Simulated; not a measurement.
Computed with DFT PBE, scalar-relativistic, plane waves, PAW. All cells share a 420 eV cutoff and Γ-centred k meshes spaced about 0.3 Å⁻¹ or finer (0.25 for metals, 2π included). No spin polarisation.

Temperature and zero-point effects are left out.

Two forms of ZrSi2 were relaxed alike.

A.

```xyz
3
Lattice="-1.6434 1.6434 4.5867 1.6434 -1.6434 4.5867 1.6434 1.6434 -4.5867" Properties=species:S:1:pos:R:3 pbc="T T T"
Zr    0.0000    0.0000    4.5867
Si    0.0000    0.0000    1.7417
Si    0.0000    0.0000    7.4318
```

B.

```xyz
6
Lattice="1.8485 -7.3992 0.0000 1.8485 7.3992 0.0000 0.0000 0.0000 3.6855" Properties=species:S:1:pos:R:3 pbc="T T T"
Zr    1.8485   -1.5590    2.7641
Zr    1.8485    1.5590    0.9214
Si    1.8485   -6.6149    2.7641
Si    1.8485    6.6149    0.9214
Si    1.8485    3.6999    2.7641
Si    1.8485   -3.6999    0.9214
```

Question: Which form is favoured at zero pressure, and by what margin per atom?

Answer: B is lower, by 272 meV/atom. A has the MoSi2 (C11b) type, space group I4/mmm (No. 139), 16.5 Å³/atom and no gap on its mesh; B has space group Cmcm (No. 63), 16.8 Å³/atom and no gap. B holds Si–Si chains (shortest 2.42 Å); in A the shortest Si–Si distance is 2.57 Å, near bonding range too. In A, around Zr lie 10 Si at 2.85–2.90 Å and 4 Zr at 3.29 Å; Si is surrounded by 4 Si at 2.57 Å and 5 Zr at 2.85–2.90 Å. In B, Zr is surrounded by 10 Si at 2.72–2.98 Å; around Si on its first site lie 2 Si at 2.42 Å, 4 Zr at 2.72 Å and 2 Zr at 2.98 Å; Si on its second site is surrounded by 4 Si at 2.61 Å and 4 Zr at 2.82–2.83 Å. Both come from trial cells of a structure search. B has the structure into which a cell as deposited in COD relaxes.

Trial moments fell under 0.15 μB along the way in I4/mmm and Cmcm; another start might hold them. With atoms moved at random, B came back. A had no clear such test and can be a saddle point.

Wall-clock times, where recorded: PBE single point (2 runs, 3 to 6 atoms), 7.4 to 25 s each on one thread; PBE cell relaxation (4 runs, 3 to 6 atoms), 49 to 83 s each on one thread; PBE phonon run, 12 min on 3 threads. They ran on Arm Neoverse V2. Launch command of the longest: `dft run input.yaml --threads 3 --pin off --max-ram 7680MiB --backend cpu --events-out ev --progress --plain --runs-dir out`. This isn't a like-for-like benchmark. The hosts were shared, so the times are rough. The program was a development build.
